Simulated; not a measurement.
ThAs: changes ranked by their effect on the pressure

```xyz
2
Lattice="0.0000 3.0069 3.0069 3.0069 0.0000 3.0069 3.0069 3.0069 0.0000" Properties=species:S:1:pos:R:3 pbc="T T T"
Th    3.0069    3.0069    3.0069
As    0.0000    0.0000    0.0000
```

Atoms are numbered in the order listed.

The conventional cell has a = 6.014 Å, b = 6.014 Å, c = 6.014 Å, α = 90.00°, β = 90.00°, γ = 90.00°. Around Th (atom 1) lie 6 As at 3.01 Å. As (atom 2) has 6 Th at 3.01 Å as nearest neighbours.

The cell is the one relaxed in the Materials Project (mp-1753), not relaxed further here; entries there can be hypothetical.

Computed with DFT, PBE, all-electron LAPW, scalar-relativistic.

The runs use a Γ-centred 10×10×10 k mesh, Fermi–Dirac smearing of 0.08 eV, basis error target 0.25 meV/atom, no spin polarisation.

Spin–orbit coupling is off unless a change turns it on.

In this reference run the pressure is -0.1 GPa (positive in compression). Each change below is made alone, on the same k mesh, with fractional coordinates held unless an atom is moved; x, y and z are the Cartesian axes.

(1) One change shifts the pressure by 0.0 GPa. Which?
A. no relativity
B. atom 2 (As) moved by (0.0212, 0.0212, 0.0000) Å
C. z strained by -4 % at fixed volume
D. functional lda
E. functional pbesol
F. volume scaled by 0.975

Answers

(1) B. The others give: functional lda, -5.0 GPa; functional pbesol, -3.3 GPa; volume scaled by 0.975, +2.7 GPa; no relativity, +7.4 GPa; z strained by -4 % at fixed volume, +1.0 GPa.

Cost: 7 timed runs behind this (inputs of 2 atoms) took 24 s to 2.5 min of wall time each (median 30 s), on one thread (processor not recorded). The program was a development build.
